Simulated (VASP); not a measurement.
Input of a VASP 6.6.1 run:

File run.py:

```python
from ase import Atoms
from ase.calculators.vasp import Vasp
from ase.dft.bandgap import bandgap

atoms = Atoms(
    ['Se', 'Se', 'Ga', 'Ga'],
    cell=[[1.8870902652, 1.0895120726, 8.7046986292], [-1.8870902652, 1.0895120726, 8.7046986292], [0.0, -2.1790241452, 8.7046986292]],
    scaled_positions=[[0.57597467, 0.57597467, 0.57597467], [0.75767237, 0.75767237, 0.75767237], [0.95353952, 0.95353952, 0.95353952], [0.04681344, 0.04681344, 0.04681344]],
    pbc=True,
)
calc = Vasp(
    directory='calc',
    xc='pbe',
    pp='PBE',
    setups='minimal',
    prec='Accurate',
    encut=500,
    ediff=1e-06,
    ismear=0,
    sigma=0.1,
    lreal=False,
    lasph=True,
    nelm=60,
    algo='Normal',
    isif=2,
    lwave=False,
    lcharg=False,
    kpts=[8, 8, 8],
    gamma=True,
)
atoms.calc = calc

print('energy (eV):', atoms.get_potential_energy())
print('free energy (eV):', atoms.get_potential_energy(force_consistent=True))
print('forces (eV/A):')
print(atoms.get_forces())
print('stress (eV/A^3, Voigt):', atoms.get_stress())
print('Fermi level (eV):', calc.get_fermi_level())
gap, top, bottom = bandgap(calc)
print('band gap (eV):', gap, 'from (spin, k, band)', top, 'to', bottom)
```

Potentials or basis: VASP PAW PBE potentials, release 64 (Se, Ga).

Run with:

```bash
$ python run.py
```

Problem. Predict the pressure.

Solution. 2.3 GPa.

Problem. Estimate the largest force.

Solution. 0.370 eV/Å.

Problem. Estimate the band gap on the k mesh.

Solution. 1.35 eV, direct.

Forces in eV/Å, atoms in the order of the input:
```
Se   0.000  0.000 -0.362
Se   0.000  0.000  0.370
Ga   0.000  0.000  0.136
Ga   0.000  0.000 -0.144
```

A k mesh can miss the band edges.

Timing: the PBE single point behind this (4 atoms in its input) needed 5.2 min on one MPI rank of Intel Xeon Platinum 8559C (Emerald Rapids). The host was shared, so the time is rough.
